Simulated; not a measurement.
**TlSbTe2 (R-3m): how the settings move a calculation**

Question: which choices in the input matter for TlSbTe2 (R-3m)?

Computed with an electronic-structure code (reference: DFT PBE, scalar-relativistic, plane waves, PAW, unless a step's input says otherwise).

2 further runs of the same task are left out: 1 that didn't finish, 1 set aside as unsound or not needed. Runs told in other sessions of the task aren't counted.

## 1. Starting point

The structure is trigonal, space group R-3m (No. 166). Conventional cell: a = 4.425 Å, b = 4.425 Å, c = 23.303 Å, α = 90.00°, β = 90.00°, γ = 120.00°. Tl (site symmetry -3m) has 6 Te at 3.31 Å in its first shell of neighbours. Around Sb (site symmetry -3m) lie 6 Te at 3.11 Å. Te (site symmetry 3m) is surrounded by 3 Sb at 3.11 Å and 3 Tl at 3.31 Å.

Coordinates:

```
CELL_PARAMETERS angstrom
2.21250 1.27739 7.76767
-2.21250 1.27739 7.76767
0.00000 -2.55477 7.76767
ATOMIC_POSITIONS crystal
Tl 0.00000 0.00000 0.00000
Sb 0.50000 0.50000 0.50000
Te 0.24300 0.24300 0.24300
Te 0.75700 0.75700 0.75700
```

## 2. Reference

input.yaml reads:

```yaml
crystal:
  lattice:
    - [2.212499515, 1.2773871906, 7.7676701306]
    - [-2.212499515, 1.2773871906, 7.7676701306]
    - [0.0, -2.5547743812, 7.7676701306]
  atoms:
    - { symbol: Tl, position: [0.0, 0.0, 0.0] }
    - { symbol: Sb, position: [0.5, 0.5, 0.5] }
    - { symbol: Te, position: [0.243, 0.243, 0.243] }
    - { symbol: Te, position: [0.757, 0.757, 0.757] }
basis:
  ecutwfc: 420
  ecutrho_ratio: 4
kpoints:
  mp_grid: { grid: [6, 6, 6] }
hamiltonian:
  xc: pbe
scf:
  occupations: { method: gaussian, width: 0.05 }
output:
  forces: true
  stress: true
  eigenvalues: true
relax:
  f_tol: 0.015
  max_steps: 40
  cell: { stress_tol: 0.15, fix: [volume] }
```

Launch:

```console
> dft run input.yaml --threads 4 --pin off --max-ram 8192MiB --backend cpu --events-out ev --progress --plain --runs-dir out
```

Excerpt of the output:

```text
[...]
Basis set: ecut = 420 eV, 2587 PW (Γ), FFT grids on a1−a3, a2−a3, a3, exchange–correlation on 60×60×120 points (8 copies of the dense FFT grid, shifted against one another)
[...]
k-points: 32 of 216
[...]
SCF iter   1: F=—  HF=-31889.427102 eV  |F-HF|=—  |Δ(HF+E_count)|=         —  Δρ=8.02e-4  dr2=1.92e-3  ethr=1.77e-3  ⟨swp⟩=8.1  Hψ=5042  notcnv=0
preconditioner: auto → Kerker (q_TF=auto, 2.393 Å⁻¹)  [metal: Δε(μ)=0.004 eV  Ē_g=10.043 eV  σ=0.050 eV  W_gap=0.05  n_scr=28 (ndim 8)  ℏωp=17.7 eV  f_vac=0.019  D(μ)=0.24/eV (n_scr^D=0)]
SCF iter   2: F=—  HF=-31889.423770 eV  |F-HF|=—  |Δ(HF+E_count)|=   3.33e-3  Δρ=5.26e-4  dr2=1.04e-3  ethr=3.20e-6  ⟨swp⟩=2.3  Hψ=2412  notcnv=0  defer=2
[...]
relax step   1: F+E_penalty+E_count = -31889.42387486 eV  Δ(F+E_penalty+E_count) = +0.000e0 eV  max|allowed force component| = 3.031e-1 eV/Å  Δτ_max = 0.0000 Å  P = +1.385 GPa  Ω = 131.719 Å³  fix = [volume]  reactions: volume +1.385 GPa  (7 SCF iters, dr2 thr
Basis set: ecut = 420 eV, 2599 PW (Γ), FFT grids on a1−a3, a2−a3, a3, exchange–correlation on 60×60×120 points (8 copies of the dense FFT grid, shifted against one another)
[...]
relax step   2: F+E_penalty+E_count = -31889.43162431 eV  Δ(F+E_penalty+E_count) = -7.749e-3 eV  max|allowed force component| = 2.240e-1 eV/Å  Δτ_max = 0.0895 Å  P = +2.187 GPa  Ω = 131.719 Å³  energy of the carried Pulay correction = -4.033e-18 eV  fix = [vol
Basis set: ecut = 420 eV, 2611 PW (Γ), FFT grids on a1−a3, a2−a3, a3, exchange–correlation on 60×60×120 points (8 copies of the dense FFT grid, shifted against one another)
[...]
relax step   3: F+E_penalty+E_count = -31889.44096618 eV  Δ(F+E_penalty+E_count) = -9.342e-3 eV  max|allowed force component| = 1.462e-3 eV/Å  Δτ_max = 0.0378 Å  P = +1.828 GPa  Ω = 131.719 Å³  energy of the carried Pulay correction = +8.066e-18 eV  fix = [vol
[...]
SCF iter   4: F=—  HF=-31889.440963 eV  |F-HF|=—  |Δ(HF+E_count)|=   9.46e-9  Δρ=1.89e-6  dr2=4.00e-9  ethr=3.93e-11  ⟨swp⟩=2.0  Hψ=1552  notcnv=0
SCF iter   5: F=-31889.440963 eV  HF=-31889.440963 eV  |F-HF|=2.91e-11  |Δ(HF+E_count)|=   7.19e-8  Δρ=2.98e-7  dr2=1.58e-10  ethr=1.00e-12  ⟨swp⟩=4.5  Hψ=5155  notcnv=0
[...]
relax step   4: F+E_penalty+E_count = -31889.44096332 eV  Δ(F+E_penalty+E_count) = +2.857e-6 eV  max|allowed force component| = 1.525e-3 eV/Å  Δτ_max = 0.0000 Å  P = +1.828 GPa  Ω = 131.719 Å³  fix = [volume]  reactions: volume +1.828 GPa  stress off target by
[...]
SCF converged after 5 iterations
Free energy (F): -31889.440963 eV
[...]
E sigma→0 (E₀):  -31889.440840 eV
[...]
Fermi energy:    8.918315 eV
[...]
  P = ⅓ Tr σ = 1.8280 GPa (18.280 kbar)
[...]
--- Relaxed structure (3 steps of the walk, 3 accepted, 1 SCFs on fresh bases) ---
[...]
```

Wall time 9.5 s (4 threads of Arm Neoverse V2, shared host); peak memory 0.54 GiB.

## 3. Changed: mp_grid.grid [5, 5, 5], dr2_threshold 1.0e-11

input.yaml reads:

```yaml
crystal:
  lattice:
    - [2.219959361916, 1.281694135193, 7.715553617153]
    - [-2.219959361916, 1.281694135193, 7.715553617153]
    - [-1.931951743638e-18, -2.563388270385, 7.715553617153]
  atoms:
    - { symbol: Tl, position: [-9.062827753998e-35, 1.777687980236e-34, -1.895653148796e-35] }
    - { symbol: Sb, position: [0.5, 0.5, 0.5] }
    - { symbol: Te, position: [0.2407808951806, 0.2407808951806, 0.2407808951806] }
    - { symbol: Te, position: [0.7592191048194, 0.7592191048194, 0.7592191048194] }
basis:
  ecutwfc: 420
  ecutrho_ratio: 4
kpoints:
  mp_grid: { grid: [5, 5, 5] }
hamiltonian:
  xc: pbe
scf:
  occupations: { method: gaussian, width: 0.05 }
  convergence: { dr2_threshold: 1.0e-11 }
output:
  forces: true
  stress: true
```

Launch:

```console
> dft run input.yaml --threads 4 --pin off --max-ram 8192MiB --backend cpu --events-out ev --progress --plain --runs-dir out
```

What it wrote:

```text
Warning: RAYON_NUM_THREADS=4 ignored (pool sized by the plan → 4); use --threads N
basis.fft_grid_basis auto: the FFT boxes are laid along the combinations [[1, 0, -1], [0, 1, -1], [0, 0, 1]] of the cell's own vectors, 4.440, 4.440 and 8.130 Å long. The dense box has 30×30×60 points. Along the cell's own vectors, as sized, it would have 60×60×60, 4.00 times as many. Of the 12 symmetry operations that the crystal satisfies within crystal.symmetry.tolerance (time reversal apart; of a slab, those that keep its plane) the dense box along the cell's own vectors carries 12, and the one as laid loses 8 of those. basis.fft_grid_basis: typed keeps the cell's own vectors: state it where this run's energies or levels are differenced outside the engine with another run's, or held beside a run that keeps those vectors.
Engine: dft, aarch64-unknown-linux-gnu
Pseudopotentials: kind: paw
Pseudopotential: Tl, paw, valence charge 13, recommended cutoff 420 eV (normal), Tl.paw
Pseudopotential: Sb, paw, valence charge 15, recommended cutoff 420 eV (normal), Sb.paw
Pseudopotential: Te, paw, valence charge 16, recommended cutoff 420 eV (normal), Te.paw
Functional definition: PBE
  parameter kappa = 0.804
  parameter beta = 0.06672455060314922
  exchange = pbe_x(kappa = kappa, mu = beta*pi^2/3)
  correlation = pbe_c(beta = beta)
Crystal: 4 atoms, lattice volume = 131.719 Å³
Basis set: ecut = 420 eV, 2611 PW (Γ), FFT grids on a1−a3, a2−a3, a3, exchange–correlation on 60×60×120 points (8 copies of the dense FFT grid, shifted against one another)
Bands: 35, of which v1, the nominal top of the filled ones, is band 30 counted from 1 (29 counted from 0)
Symmetry: 12 space group operations
Space group: R-3m (ITA 166), of the structure as read, at distance tolerance 5.1e-5 Å
k-points: 19 of 125
Non-local potential: Tl, projectors of the file, l = 0: 2, l = 1: 2, l = 2: 2, l = 3: 1
Non-local potential: Sb, projectors of the file, l = 0: 2, l = 1: 2, l = 2: 2, l = 3: 2
Non-local potential: Te, projectors of the file, l = 0: 2, l = 1: 2, l = 2: 2, l = 3: 2
PAW form: soft (Blöchl's): semilocal exchange-correlation on the pseudo side does not see the compensation charge
PAW one-centre angular grid: Tl, 590 points (default); XC on 64 Gauss nodes
PAW one-centre angular grid: Sb, 590 points (default); XC on 64 Gauss nodes
PAW one-centre angular grid: Te, 590 points (default); XC on 64 Gauss nodes
Initial density: superposition of atomic densities (neutral atoms: chi_scale 0, normalization atom), corrected by the library's trained network
Initial wavefunctions: pseudopotential atomic-orbital guess
Functional: x = pbe(κ = 0.804, μ = 0.2195149727645171), c = pbe(β = 0.06672455060314922)
SCF iter   1: F=—  HF=-31889.450723 eV  |F-HF|=—  |Δ(HF+E_count)|=         —  Δρ=9.78e-4  dr2=3.10e-3  ethr=1.77e-3  ⟨swp⟩=7.5  Hψ=2793  notcnv=0
preconditioner: auto → Kerker (q_TF=auto, 2.393 Å⁻¹)  [metal: Δε(μ)=0.010 eV  Ē_g=9.729 eV  σ=0.050 eV  W_gap=0.11  n_scr=28 (ndim 8)  ℏωp=17.7 eV  f_vac=0.021  D(μ)=0.36/eV (n_scr^D=0)]
SCF iter   2: F=—  HF=-31889.447108 eV  |F-HF|=—  |Δ(HF+E_count)|=   3.61e-3  Δρ=5.82e-4  dr2=1.29e-3  ethr=5.16e-6  ⟨swp⟩=3.1  Hψ=1693  notcnv=0  defer=1
SCF iter   3: F=—  HF=-31889.447126 eV  |F-HF|=—  |Δ(HF+E_count)|=   1.80e-5  Δρ=2.04e-4  dr2=2.00e-4  ethr=2.15e-6  ⟨swp⟩=2.2  Hψ=844  notcnv=0  defer=1
SCF iter   4: F=—  HF=-31889.447126 eV  |F-HF|=—  |Δ(HF+E_count)|=   1.43e-7  Δρ=1.21e-4  dr2=5.64e-5  ethr=3.34e-7  ⟨swp⟩=2.0  Hψ=716  notcnv=0  defer=1
SCF iter   5: F=—  HF=-31889.447120 eV  |F-HF|=—  |Δ(HF+E_count)|=   5.89e-6  Δρ=5.05e-5  dr2=9.58e-6  ethr=9.40e-8  ⟨swp⟩=2.0  Hψ=1028  notcnv=0  defer=1
SCF iter   6: F=—  HF=-31889.447119 eV  |F-HF|=—  |Δ(HF+E_count)|=   1.62e-6  Δρ=2.85e-5  dr2=1.64e-6  ethr=1.60e-8  ⟨swp⟩=2.0  Hψ=800  notcnv=0  defer=1
SCF iter   7: F=—  HF=-31889.447122 eV  |F-HF|=—  |Δ(HF+E_count)|=   2.79e-6  Δρ=7.65e-6  dr2=1.15e-7  ethr=2.73e-9  ⟨swp⟩=3.1  Hψ=1220  notcnv=0  defer=1
SCF iter   8: F=—  HF=-31889.447122 eV  |F-HF|=—  |Δ(HF+E_count)|=  9.28e-10  Δρ=1.85e-6  dr2=8.93e-9  ethr=1.91e-10  ⟨swp⟩=2.0  Hψ=1028  notcnv=0  defer=1
SCF iter   9: F=—  HF=-31889.447122 eV  |F-HF|=—  |Δ(HF+E_count)|=  2.29e-10  Δρ=6.04e-7  dr2=1.33e-9  ethr=1.49e-11  ⟨swp⟩=2.0  Hψ=1218  notcnv=0  defer=1
SCF iter  10: F=—  HF=-31889.447122 eV  |F-HF|=—  |Δ(HF+E_count)|=  2.87e-10  Δρ=2.03e-7  dr2=9.07e-11  ethr=2.21e-12  ⟨swp⟩=2.0  Hψ=883  notcnv=0  defer=1
SCF iter  11: F=-31889.447122 eV  HF=-31889.447122 eV  |F-HF|=7.28e-12  |Δ(HF+E_count)|=  6.55e-11  Δρ=6.98e-8  dr2=6.27e-12  ethr=1.00e-12  ⟨swp⟩=5.9  Hψ=3326  notcnv=0
SCF 1 converged in 11 iterations: F = -31889.447122 eV  dr2 = 6.27e-12
SCF converged after 11 iterations
Free energy (F): -31889.447122 eV
Harris-Foulkes:  -31889.447122 eV  (|F-HF|=7.28e-12)
Internal energy: -31889.446702 eV  (E = F + TS)
E sigma→0 (E₀):  -31889.446912 eV
Entropy (-TS):   -0.000420 eV (-0.105 meV/atom)
Fermi energy:    8.917943 eV
--- Per-component energies (eV) ---
  E_band       = -715.357651
  E_kinetic    = 899.938454
  E_local      = -5255.671208  (includes V_loc(G=0)·N_el)
  E_nonlocal   = 58.173057
  E_hartree    = 2775.744852
  E_xc         = -618.170267
  E_vxc        = -446.871984  (∫ρ·V_xc dr)
  E_paw        = -24061.456352  (= ΣΔE_a)
  E_vpaw       = -1522.415310  (= ΣTr[D̂ρ^β])
  E_aug_tail   = -0.000352  (compensation charges beyond the density's cutoff)
  E_ewald      = -5688.004886
  E_smearing   = -0.000420  (= −TS)
  E_closure    = -0.000000  (closes the sum)
  Σ components = -31889.447122   (vs F -31889.447122, Δ=0.00e0)
--- Forces (eV/Å), atoms counted from 1 ---
  atom   1  Tl    -0.00000000     0.00000000    -0.00000000
  atom   2  Sb    -0.00000000    -0.00000000     0.00000000
  atom   3  Te     0.00000000     0.00000000     0.00392089
  atom   4  Te    -0.00000000    -0.00000000    -0.00392089
  max |Σ_I F_I| component: 1.05e-30 eV/Å
--- Stress (GPa, compression-positive) ---
        1.786185       0.000000      -0.000000
        0.000000       1.786185       0.000000
       -0.000000       0.000000       1.809517
  P = ⅓ Tr σ = 1.7940 GPa (17.940 kbar)
```

Wall time 2 s (4 threads of Arm Neoverse V2, shared host); peak memory 0.48 GiB.

Changing the k-point mesh and convergence setting moves the energy by -1.5 meV/atom. The energy is not variational in the mesh, so the sign tells nothing. The other settings changed steer the path, not the converged energy, so the shift is the mesh's.

## 4. Changed: occupations.method tetrahedron, n_extra_bands 4, width left out

input.yaml reads:

```yaml
crystal:
  lattice:
    - [2.219959361916, 1.281694135193, 7.715553617153]
    - [-2.219959361916, 1.281694135193, 7.715553617153]
    - [-1.931951743638e-18, -2.563388270385, 7.715553617153]
  atoms:
    - { symbol: Tl, position: [-9.062827753998e-35, 1.777687980236e-34, -1.895653148796e-35] }
    - { symbol: Sb, position: [0.5, 0.5, 0.5] }
    - { symbol: Te, position: [0.2407808951806, 0.2407808951806, 0.2407808951806] }
    - { symbol: Te, position: [0.7592191048194, 0.7592191048194, 0.7592191048194] }
basis:
  ecutwfc: 420
  ecutrho_ratio: 4
kpoints:
  mp_grid: { grid: [6, 6, 6] }
hamiltonian:
  xc: pbe
scf:
  occupations: { method: tetrahedron }
  n_extra_bands: 4
output:
  forces: true
  stress: true
```

Launch:

```console
> dft run input.yaml --threads 4 --pin off --max-ram 8192MiB --backend cpu --events-out ev --progress --plain --runs-dir out
```

What it wrote:

```text
Warning: output.forces, output.stress, relax.cell or npt_langevin: where a Kohn–Sham band that disperses or a degenerate level is filled in part under the method tetrahedron, the forces or the stress that this run publishes need not agree with its energy (scf.occupations.method in the input reference, under Limitations); prefer a smearing scheme for the forces or the stress
Warning: RAYON_NUM_THREADS=4 ignored (pool sized by the plan → 4); use --threads N
basis.fft_grid_basis auto: the FFT boxes are laid along the combinations [[1, 0, -1], [0, 1, -1], [0, 0, 1]] of the cell's own vectors, 4.440, 4.440 and 8.130 Å long. The dense box has 30×30×60 points. Along the cell's own vectors, as sized, it would have 60×60×60, 4.00 times as many. Of the 12 symmetry operations that the crystal satisfies within crystal.symmetry.tolerance (time reversal apart; of a slab, those that keep its plane) the dense box along the cell's own vectors carries 12, and the one as laid loses 8 of those. basis.fft_grid_basis: typed keeps the cell's own vectors: state it where this run's energies or levels are differenced outside the engine with another run's, or held beside a run that keeps those vectors.
scf.n_extra_bands = 4 over 30 filled bands (N_el = 60.0): the run solves 34 bands
Engine: dft, aarch64-unknown-linux-gnu
Pseudopotentials: kind: paw
Pseudopotential: Tl, paw, valence charge 13, recommended cutoff 420 eV (normal), Tl.paw
Pseudopotential: Sb, paw, valence charge 15, recommended cutoff 420 eV (normal), Sb.paw
Pseudopotential: Te, paw, valence charge 16, recommended cutoff 420 eV (normal), Te.paw
Functional definition: PBE
  parameter kappa = 0.804
  parameter beta = 0.06672455060314922
  exchange = pbe_x(kappa = kappa, mu = beta*pi^2/3)
  correlation = pbe_c(beta = beta)
Crystal: 4 atoms, lattice volume = 131.719 Å³
Basis set: ecut = 420 eV, 2611 PW (Γ), FFT grids on a1−a3, a2−a3, a3, exchange–correlation on 60×60×120 points (8 copies of the dense FFT grid, shifted against one another)
Bands: 34, of which v1, the nominal top of the filled ones, is band 30 counted from 1 (29 counted from 0)
Symmetry: 12 space group operations
Space group: R-3m (ITA 166), of the structure as read, at distance tolerance 5.1e-5 Å
k-points: 32 of 216
Non-local potential: Tl, projectors of the file, l = 0: 2, l = 1: 2, l = 2: 2, l = 3: 1
Non-local potential: Sb, projectors of the file, l = 0: 2, l = 1: 2, l = 2: 2, l = 3: 2
Non-local potential: Te, projectors of the file, l = 0: 2, l = 1: 2, l = 2: 2, l = 3: 2
PAW form: soft (Blöchl's): semilocal exchange-correlation on the pseudo side does not see the compensation charge
PAW one-centre angular grid: Tl, 590 points (default); XC on 64 Gauss nodes
PAW one-centre angular grid: Sb, 590 points (default); XC on 64 Gauss nodes
PAW one-centre angular grid: Te, 590 points (default); XC on 64 Gauss nodes
Initial density: superposition of atomic densities (neutral atoms: chi_scale 0, normalization atom), corrected by the library's trained network
Initial wavefunctions: pseudopotential atomic-orbital guess
Functional: x = pbe(κ = 0.804, μ = 0.2195149727645171), c = pbe(β = 0.06672455060314922)
SCF iter   1: F=—  HF=-31889.444096 eV  |F-HF|=—  |Δ(HF+E_count)|=         —  Δρ=9.03e-4  dr2=2.40e-3  ethr=1.77e-3  ⟨swp⟩=7.5  Hψ=4588  notcnv=0
preconditioner: auto → Resta (q_TF=auto, 2.393 Å⁻¹)  ε∞=4.6  [insulator: Δε(μ)=0.010 eV  Ē_g=9.327 eV  n_scr=28 (ndim 8)  ℏωp=17.7 eV  f_vac=0.021  ε∞_Penn≈4.6]
SCF iter   2: F=—  HF=-31889.440591 eV  |F-HF|=—  |Δ(HF+E_count)|=   3.50e-3  Δρ=4.74e-4  dr2=3.11e-4  ethr=4.01e-6  ⟨swp⟩=3.0  Hψ=2562  notcnv=0
SCF iter   3: F=—  HF=-31889.440728 eV  |F-HF|=—  |Δ(HF+E_count)|=   1.37e-4  Δρ=1.82e-4  dr2=3.94e-5  ethr=5.18e-7  ⟨swp⟩=2.9  Hψ=1922  notcnv=0
SCF iter   4: F=—  HF=-31889.440780 eV  |F-HF|=—  |Δ(HF+E_count)|=   5.14e-5  Δρ=7.75e-5  dr2=1.02e-5  ethr=6.56e-8  ⟨swp⟩=2.2  Hψ=1575  notcnv=0
SCF iter   5: F=—  HF=-31889.440793 eV  |F-HF|=—  |Δ(HF+E_count)|=   1.37e-5  Δρ=1.42e-5  dr2=5.09e-7  ethr=1.69e-8  ⟨swp⟩=3.1  Hψ=1787  notcnv=0  defer=1
SCF iter   6: F=-31889.440794 eV  HF=-31889.440794 eV  |F-HF|=4.49e-8  |Δ(HF+E_count)|=   6.42e-7  Δρ=5.37e-6  dr2=4.61e-8  ethr=1.67e-10  ⟨swp⟩=5.1  Hψ=4065  notcnv=0
SCF 1 converged in 6 iterations: F = -31889.440794 eV  dr2 = 4.61e-8
SCF converged after 6 iterations
Stability not checked: this state was not tested for a lower state beside it, because cold or Methfessel-Paxton smearing, or corrected tetrahedra, fill the levels in a way that the test cannot read (fill_not_monotonic; see scf.lower_state_search)
Free energy (F): -31889.440794 eV
Harris-Foulkes:  -31889.440794 eV  (|F-HF|=4.49e-8)
Internal energy: -31889.440794 eV  (E = F + TS)
E sigma→0 (E₀):  -31889.440794 eV
Fermi energy:    8.907161 eV
--- Per-component energies (eV) ---
  E_band       = -715.239396
  E_kinetic    = 899.965673
  E_local      = -5255.786808  (includes V_loc(G=0)·N_el)
  E_nonlocal   = 58.170210
  E_hartree    = 2775.836987
  E_xc         = -618.208025
  E_vxc        = -446.917843  (∫ρ·V_xc dr)
  E_paw        = -24061.413594  (= ΣΔE_a)
  E_vpaw       = -1522.345084  (= ΣTr[D̂ρ^β])
  E_aug_tail   = -0.000352  (compensation charges beyond the density's cutoff)
  E_ewald      = -5688.004886
  E_smearing   = -0.000000  (= −TS)
  E_closure    = -0.000000  (closes the sum)
  Σ components = -31889.440794   (vs F -31889.440794, Δ=0.00e0)
--- Forces (eV/Å), atoms counted from 1 ---
  atom   1  Tl     0.00000000     0.00000000     0.00000000
  atom   2  Sb    -0.00000000     0.00000000     0.00000000
  atom   3  Te     0.00000000    -0.00000000    -0.00256495
  atom   4  Te    -0.00000000     0.00000000     0.00256495
  max |Σ_I F_I| component: 3.62e-31 eV/Å
--- Stress (GPa, compression-positive) ---
        1.814487       0.000000      -0.000000
        0.000000       1.814487       0.000000
       -0.000000       0.000000       1.878948
  P = ⅓ Tr σ = 1.8360 GPa (18.360 kbar)
--- Band table (eV; the first three rows and the last of 32) ---
  k-point 0: bands = ["-27.8703", "-27.8703", "-27.8702", "-27.8702", "-27.8667", "-27.8667", "-27.8656", "-27.8656", "-27.8640", "-27.8637", "-20.7347", "-20.7347", "-20.7287", "-20.7273", "-20.7273", "-3.8983", "-2.3589", "-2.3589", "-2.3190", "-2.3058", "-2.3058", "-2.3022", "0.4104", "3.8403", "6.7033", "6.7033", "6.7913", "7.5445", "7.5445", "8.9072", "8.9294", "9.6529", "9.6529", "13.1226"]
  k-point 1: bands = ["-27.8703", "-27.8702", "-27.8701", "-27.8700", "-27.8667", "-27.8666", "-27.8658", "-27.8656", "-27.8638", "-27.8636", "-20.7348", "-20.7339", "-20.7283", "-20.7279", "-20.7274", "-3.6731", "-2.5375", "-2.3478", "-2.3273", "-2.3075", "-2.3041", "-2.0047", "0.4466", "3.2488", "5.6738", "6.2408", "6.6437", "7.4492", "7.5795", "8.0657", "10.0849", "10.1860", "10.4960", "12.4777"]
  k-point 2: bands = ["-27.8704", "-27.8701", "-27.8697", "-27.8696", "-27.8666", "-27.8664", "-27.8660", "-27.8656", "-27.8635", "-27.8633", "-20.7353", "-20.7325", "-20.7291", "-20.7276", "-20.7274", "-3.0974", "-2.5747", "-2.3389", "-2.3382", "-2.2877", "-2.2837", "-1.7381", "0.1016", "2.8708", "4.2751", "5.6591", "6.3743", "6.9838", "7.1306", "7.4517", "10.4357", "10.9763", "10.9940", "12.5309"]
  k-point 31: bands = ["-27.8703", "-27.8703", "-27.8702", "-27.8702", "-27.8666", "-27.8666", "-27.8657", "-27.8657", "-27.8639", "-27.8638", "-20.7347", "-20.7347", "-20.7287", "-20.7273", "-20.7273", "-3.7845", "-2.6347", "-2.3589", "-2.3589", "-2.3078", "-2.3058", "-2.3058", "1.1795", "2.8818", "6.7346", "6.7346", "7.4236", "7.4236", "7.4567", "8.0724", "10.0002", "10.0002", "10.0460", "12.0331"]
```

Run time: 1.9 s. Hardware: 4 threads of Arm Neoverse V2, shared host; peak memory 0.5 GiB.

Changing the smearing and band count leaves the energy as it was (0.0 meV/atom).

(Part 1 of 2 ends here.)
